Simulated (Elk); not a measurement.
# GaFe3: levels along high-symmetry lines

```
Ga Fe
1.0
     3.63803    0.00000    0.00000
     0.00000    3.63803    0.00000
     0.00000    0.00000    3.63803
Ga Fe
1 3
Direct
  0.00000 0.00000 0.00000
  0.00000 0.50000 0.50000
  0.50000 0.50000 0.00000
  0.50000 0.00000 0.50000
```

Atoms are numbered in the order listed.

Conventional cell: a = 3.638 Å, b = 3.638 Å, c = 3.638 Å, α = 90.00°, β = 90.00°, γ = 90.00°. Ga (atom 1) is surrounded by 12 Fe at 2.57 Å. Fe (atom 2) has 4 Ga at 2.57 Å and 8 Fe at 2.57 Å as nearest neighbours.

Structure from Materials Project entry mp-19870 (possibly hypothetical), not relaxed further.

Runs of this kind can end on a higher state of the open shell or of the magnetic order, so this needn't be the ground state of the method.

Computed with DFT, PBE, all-electron APW+lo, Dirac cores, scalar-relativistic bands with second-variational spin-orbit coupling (Elk 11.2.3 with local patches).

Settings: a Γ-centred 9×9×9 k mesh, Fermi–Dirac smearing of 0.0544 eV, R·Kmax = 8 on the mean sphere radius, lmax = 10, spin-polarised from start moments Fe2 up, Fe3 up, Fe4 up, magnetisation along z, ending with a spin moment of 6.92 μB in the cell; no run of a second program bears this one out, and levels, gaps and moments can depend on Elk's basis and start; second-variational spin–orbit splittings of p shells run somewhat low.

Points in fractions of the reciprocal vectors of this cell: Γ (0, 0, 0), X (0, 0.5, 0), M (0.5, 0.5, 0), R (0.5, 0.5, 0.5). The path joins them by straight lines in the order Γ–X–M–Γ–R–X–R–M; legs that retrace an earlier one aren't tabulated. Energies are in eV from the Fermi level.

(1) List the levels at X between -8 and 6 eV.

(2) List the levels at M between -8 and 6 eV.

(3) List the levels at R between -8 and 6 eV.

(4) What is the band gap?

## Answers

(1) -6.75, -6.42, -4.30, -3.68 (×2), -3.36, -2.84, -2.54, -2.30, -2.29, -2.23 (×2), -2.17 (×2), -1.85, -1.69, -1.57, -1.56, -1.51, -1.12, -1.05, -0.64 (×2), -0.11, -0.05, 0.25, 0.63 (×2), 0.84 (×2), 1.86, 2.12, 4.90 (×2), 5.82 (×2).

(2) -7.01, -6.86, -5.21, -5.20, -4.75, -4.74, -3.95, -3.48, -3.04, -3.04, -3.03, -2.64, -2.22, -2.21, -2.16, -1.96 (×2), -1.86, -1.56, -1.47, -1.22, -1.20, -1.16, -1.08, -1.01, -0.48, -0.43, 0.35, 0.66, 0.69, 0.77 (×2), 0.91 (×2), 1.17, 1.29, 2.84, 2.86.

(3) -7.24, -6.66, -4.12 (×2), -4.12, -2.88 (×3), -2.56, -2.53, -2.51, -2.40, -2.39, -2.37, -2.34, -2.32, -2.31, -1.90, -1.90, -1.89, -1.59 (×2), -0.53, -0.51, -0.48, -0.37, -0.36, -0.35, -0.30, -0.08, 0.89, 0.90 (×2), 1.11 (×2), 1.68, 1.90 (×2), 1.91, 3.57, 4.74, 4.75, 4.77.

(4) none: bands cross the Fermi level, a metal.

Time and hardware: the Elk run behind this (4 atoms in its input) took 36 min of wall time on one thread (processor not recorded).
